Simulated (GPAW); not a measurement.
# AlAs (F-43m) in GPAW: notebook, part 2 of 2

GPAW 26.7.0.

## 3. One-shot levels on a semilocal density, r2SCAN

run.py

```python
import numpy as np
from ase import Atoms
from ase.dft.bandgap import bandgap
from ase.io import write
from ase.units import Ha
from gpaw import GPAW, PW
from gpaw.hybrids.energy import non_self_consistent_energy
from gpaw.new.pw.nschse import non_self_consistent_matrix_elements

atoms = Atoms(['As', 'Al'],
              cell=[[0.0, 2.8304, 2.8304],
                    [2.8304, 0.0, 2.8304],
                    [2.8304, 2.8304, 0.0]],
              scaled_positions=[[0.75, 0.75, 0.75],
                                [0.0, 0.0, 0.0]],
              pbc=True)

calc = GPAW(mode=PW(400),
            xc='MGGA_X_R2SCAN+MGGA_C_R2SCAN',
            kpts={'size': (6, 6, 6), 'gamma': True},
            occupations={'name': 'fermi-dirac', 'width': 0.05},
            nbands=11,
            convergence={'density': 1e-06, 'bands': 9},
            maxiter=75,
            txt='gpaw.txt')
atoms.calc = calc
energy = atoms.get_potential_energy()
calc.write('gs.gpw')
write('result.traj', atoms)
print(f'Energy: {energy:.6f} eV')
print('Fermi level:', round(calc.get_fermi_level(), 4), 'eV')
print(f'Gap: {bandgap(calc)[0]:.4f} eV, direct: {bandgap(calc, direct=True)[0]:.4f} eV')

calc.write('wfs.gpw', mode='all')
eps = calc.eigenvalues()
free = calc.get_potential_energy(force_consistent=True)
semilocal_x = free + calc.get_xc_difference('MGGA_X_R2SCAN')  # without correlation
exact_x = non_self_consistent_energy(calc, 'EXX').sum()
h_x = non_self_consistent_matrix_elements(GPAW('wfs.gpw').dft, 'MGGA_X_R2SCAN')
h_exx = non_self_consistent_matrix_elements(GPAW('wfs.gpw').dft, 'EXX')
shift = np.einsum('sknn->skn', h_exx - h_x).real * Ha
np.savetxt('shift.dat', shift[..., :9].reshape((-1, 9)), fmt='%.4f')
occupied = eps < calc.get_fermi_level()
for name, a in {'r2SCAN0': 0.25, 'r2SCANh': 0.1, 'r2SCAN50': 0.5, 'r2SCAN-EpsX': 0.118}.items():
    levels = (eps + a * shift)[..., :9]
    gap = levels[~occupied[..., :9]].min() - levels[occupied[..., :9]].max()
    print(f'{name}: share {a}, energy {free + a * (exact_x - semilocal_x):.6f} eV, gap {gap:.4f} eV')
```

Potentials or basis: GPAW PAW data sets (gpaw-data 1.2.1), pw.

On the command line:

```
$ OMP_NUM_THREADS=1 python run.py
```

gpaw.txt:

```text
__  _  _
 | _ |_)|_||  |
 |__||  | ||/\| - 26.7.0

Input parameters:
  mode=PW(ecut=400.0),
  convergence={'density': 1e-06, 'bands': 9},
  kpts=MonkhorstPack(size=(6, 6, 6), gamma=True),
  maxiter=75,
  nbands=11,
  occupations=Occupations(name='fermi-dirac', width=0.05),
  xc=XC(name='MGGA_X_R2SCAN+MGGA_C_R2SCAN')

Diagonalizing LCAO Hamiltonian
Converting LCAO to pw mode

                    As

       Al

Atoms  # Å, Bohr magnetons
|   | symbol |        x |        y |        z |    initial magnetic moments |
|---|--------|----------|----------|----------|-----------------------------|
| 0 |     As | 4.245600 | 4.245600 | 4.245600 | ( 0.0000,  0.0000,  0.0000) |
| 1 |     Al | 0.000000 | 0.000000 | 0.000000 | ( 0.0000,  0.0000,  0.0000) |

Unit cell  # Å
| periodic |        x |        y |        z |  lengths |    angles |
|----------|----------|----------|----------|----------|-----------|
|      yes | 0.000000 | 2.830400 | 2.830400 | 4.002790 | 60.000000 |
|      yes | 2.830400 | 0.000000 | 2.830400 | 4.002790 | 60.000000 |
|      yes | 2.830400 | 2.830400 | 0.000000 | 4.002790 | 60.000000 |

Number of symmetries: 24
Symmetry operations  # r_c * U_cc + t_c -> r_c
|    | kind |            matrix            |
|----|------|------------------------------|
|  0 |  E   |  1, 0, 0,  0, 1, 0,  0, 0, 1 |
|  1 |  σ   |  1, 0, 0,  0, 0, 1,  0, 1, 0 |
|  2 |  σ   |  1, 0,-1,  0, 1,-1,  0, 0,-1 |
|  3 |  C3  |  1, 0,-1,  0, 0,-1,  0, 1,-1 |
|  4 |  C3  |  1,-1, 0,  0,-1, 1,  0,-1, 0 |
|  5 |  σ   |  1,-1, 0,  0,-1, 0,  0,-1, 1 |
|  6 |  σ   |  0, 1, 0,  1, 0, 0,  0, 0, 1 |
|  7 |  C3  |  0, 1, 0,  0, 0, 1,  1, 0, 0 |
|  8 |  C2  |  0, 1,-1,  1, 0,-1,  0, 0,-1 |
|  9 |  S4  |  0, 1,-1,  0, 0,-1,  1, 0,-1 |
| 10 |  C3  |  0, 0, 1,  1, 0, 0,  0, 1, 0 |
| 11 |  σ   |  0, 0, 1,  0, 1, 0,  1, 0, 0 |
| 12 |  S4  |  0, 0,-1,  1, 0,-1,  0, 1,-1 |
| 13 |  C3  |  0, 0,-1,  0, 1,-1,  1, 0,-1 |
| 14 |  S4  |  0,-1, 1,  1,-1, 0,  0,-1, 0 |
| 15 |  C2  |  0,-1, 1,  0,-1, 0,  1,-1, 0 |
| 16 |  C3  |  0,-1, 0,  1,-1, 0,  0,-1, 1 |
| 17 |  S4  |  0,-1, 0,  0,-1, 1,  1,-1, 0 |
| 18 |  S4  | -1, 1, 0, -1, 0, 1, -1, 0, 0 |
| 19 |  C3  | -1, 1, 0, -1, 0, 0, -1, 0, 1 |
| 20 |  C3  | -1, 0, 1, -1, 1, 0, -1, 0, 0 |
| 21 |  S4  | -1, 0, 1, -1, 0, 0, -1, 1, 0 |
| 22 |  σ   | -1, 0, 0, -1, 1, 0, -1, 0, 1 |
| 23 |  C2  | -1, 0, 0, -1, 0, 1, -1, 1, 0 |

BZ-sampling:
  Number of BZ points: 216
  Number of IBZ points: 16

  Monkhorst-Pack size: [6, 6, 6]
  Monkhorst-Pack shift: [0.08333333333333333, 0.08333333333333333, 0.08333333333333333]

K-points  # in reciprocal-cell coordinates
|     |                                coordinates |     weight |
|-----|--------------------------------------------|------------|
|   0 | (  0.00000000,   0.00000000,   0.00000000) | 0.00462963 |
|   1 | (  0.16666667,   0.16666667,   0.00000000) | 0.02777778 |
|   2 | (  0.16666667,   0.16666667,   0.16666667) | 0.03703704 |
|   3 | (  0.33333333,   0.16666667,   0.16666667) | 0.05555556 |
|   4 | (  0.33333333,   0.33333333,  -0.33333333) | 0.05555556 |
|   5 | (  0.33333333,   0.33333333,   0.00000000) | 0.02777778 |
|   6 | (  0.33333333,   0.33333333,   0.16666667) | 0.11111111 |
|   7 | (  0.33333333,   0.33333333,   0.33333333) | 0.03703704 |
|   8 | (  0.50000000,   0.33333333,  -0.33333333) | 0.11111111 |
|   9 | (  0.50000000,   0.33333333,  -0.16666667) | 0.05555556 |
| ... |                                            |            |
|  15 | (  0.50000000,   0.50000000,   0.50000000) | 0.01851852 |

Plane wave coefficients: 869
Cutoff: 400.0 eV

Spin-components: 1 (collinear spins)
Bands:           11
Projectors:      10
Spin-degeneracy: 2
Datatype:        complex128

Density:
  Valence electrons: 8.0
  Components: 1
  Grid points: [20 20 20]
  Charge: 0.0  # |e|

Potential:
  Grid points: [20 20 20]

species:
  As:
    name:    Arsenic
    Z:       33.0
    valence: 5
    core:    28
    charge:  0.0  # [|e|]
    compensation charges:
      type: gauss
      rc: 0.33  # [Å]
      lmax: 2
    cutoffs:
      filter: 1.87  # [Å]
      core: 2.96  # [Å]
    projectors
    | kind |    occ | energy [eV] | rcut [Å] |
    |------|--------|-------------|----------|
    |   4s |  2.000 |     -14.487 |    1.058 |
    |   4p |  3.000 |      -5.196 |    1.058 |
    |    s |        |      12.725 |    1.058 |
    |    p |        |      22.016 |    1.058 |
    |    d |        |       0.000 |    1.058 |

    Using partial waves for As as LCAO basis

  Al:
    name:    Aluminium
    Z:       13.0
    valence: 3
    core:    10
    charge:  0.0  # [|e|]
    compensation charges:
      type: gauss
      rc: 0.34  # [Å]
      lmax: 2
    cutoffs:
      filter: 1.91  # [Å]
      core: 2.36  # [Å]
    projectors
    | kind |    occ | energy [eV] | rcut [Å] |
    |------|--------|-------------|----------|
    |   3s |  2.000 |      -7.753 |    1.085 |
    |   3p |  1.000 |      -2.712 |    1.085 |
    |    s |        |      19.459 |    1.085 |
    |    p |        |      24.499 |    1.085 |
    |    d |        |       0.000 |    1.085 |

    Using partial waves for Al as LCAO basis

Reference energy: -68106.396865  # eV

eigensolver:
  PPCG
  Converge bands: 9
  niter=2

density mixing:
  MSR1-Mixer
  Pratt-step length: 0.05
  Maximum mixing coefficient: 0.75
  Old densities: 10
  SVD Regularization: 0.005
  Good broyden scale: 1.0
  Trust region scale: 1.0
  Backstep threshold: 4.0
  History deletion threshold: 6.0
  Fourier metric: weight=20.0, sigma=0.015

occupation numbers:
  Fermi-Dirac:
    width: 0.0500  # eV

poisson solver:
  ecut: 3200.0  # eV

xc functional:
  name: MGGA_X_R2SCAN+MGGA_C_R2SCAN with 2 nearest neighbor stencil

convergence criteria:
- Maximum integral of absolute [dens]ity change: 1e-06 electrons / valence electron
- Maximum [total energy] change in last 3 cyles: 0.0005 eV / valence electron
- Maximum integral of absolute [eigenst]ate change: 4e-08 eV^2 / valence electron
maximum number of iterations: 75

SCF iterations
|iter     | |      energy | eigst |  dens |
|---------|-|-------------|-------|-------|
|iter:   1| |  -22.126636 | +1.32 |       |
|iter:   2| |  -21.121800 | +0.33 | -0.81 |
|iter:   3| |  -21.071775 | -1.05 | -0.83 |
|iter:   4| |  -21.050362 | -1.01 | -1.39 |
|iter:   5| |  -21.052547 | -2.66 | -1.66 |
|iter:   6| |  -21.052728c| -4.15 | -2.36 |
|iter:   7| |  -21.052745c| -5.08 | -2.98 |
|iter:   8| |  -21.052745c| -6.03 | -3.72 |
|iter:   9| |  -21.052745c| -6.62 | -4.58 |
|iter:  10| |  -21.052745c| -7.01 | -5.17 |
|iter:  11| |  -21.052745c| -7.21 | -5.95 |
|iter:  12| |  -21.052745c| -7.74c| -6.51c|

Converged in 12 steps
Energy contributions relative to reference atoms: (reference = -68106.396865)

Energy contributions:
  Kinetic:          15.659622
  Coulomb:         -13.354881
  Zero:             -0.114890
  External:          0.000000
  Xc:              -23.242596
  Entropy:          -0.000000
  Spinorbit:         0.000000
  ----------------------------
  Free energy:     -21.052745
  Extrapolated:    -21.052745

dipole moment: (-6.402501, -6.402501, -6.402501)  # |e|*Ang

Fermi level: 4.993
Eigenvalues  # (at kpt = [0.000, 0.000, 0.000])
| band index |      eig [eV] | occ [0-2] |
|------------|---------------|-----------|
|          0 |        -8.220 |     2.000 |
|          1 |         4.096 |     2.000 |
|          2 |         4.096 |     2.000 |
|          3 |         4.096 |     2.000 |
|          4 |         6.815 |     0.000 |
|          5 |         8.825 |     0.000 |
|          6 |         8.825 |     0.000 |
|          7 |         8.825 |     0.000 |
|          8 |        13.673 |     0.000 |
|          9 |        13.673 |     0.000 |
|         10 |        13.852 |     0.000 |

Gap: 1.800 eV
Transition (v -> c):
  (s=0, k=0, n=3, [0.00, 0.00, 0.00]) -> (s=0, k=12, n=4, [0.50, 0.50, 0.00])
Direct/indirect transitions are different
Direct gap: 2.719 eV
Transition at: (s=0, k=0, n=3, [0.00, 0.00, 0.00])
# Writing to gs.gpw (mode='')

# Writing to wfs.gpw (mode='all')
```

Hardware: 1 thread of Arm Neoverse V1, shared host.

What came out:

- Free energy: -21.0527 eV
- Band gap on the k mesh: 1.80 eV, indirect (least direct gap 2.72 eV)

Band gaps from one-shot exact exchange on these states (eV): r2scan0 2.92, r2scanh 2.25, r2scan50 4.03, r2scan_epsx 2.33

Caveat: energy and the plain gap are those of the semilocal run; the hybrids' values are one shot on its orbitals and mesh; the PAW data sets were made with another functional, which shifts forces and pressure a little. r2SCAN opens gaps a little over a GGA but as a rule still falls short of measured ones.

## 4. Against experiment

Step 2. Against the measured high-frequency dielectric constant of AlAs, 8.16 (a printed reference work, textbook), the calculated 8.50 is off by +4.2 %.
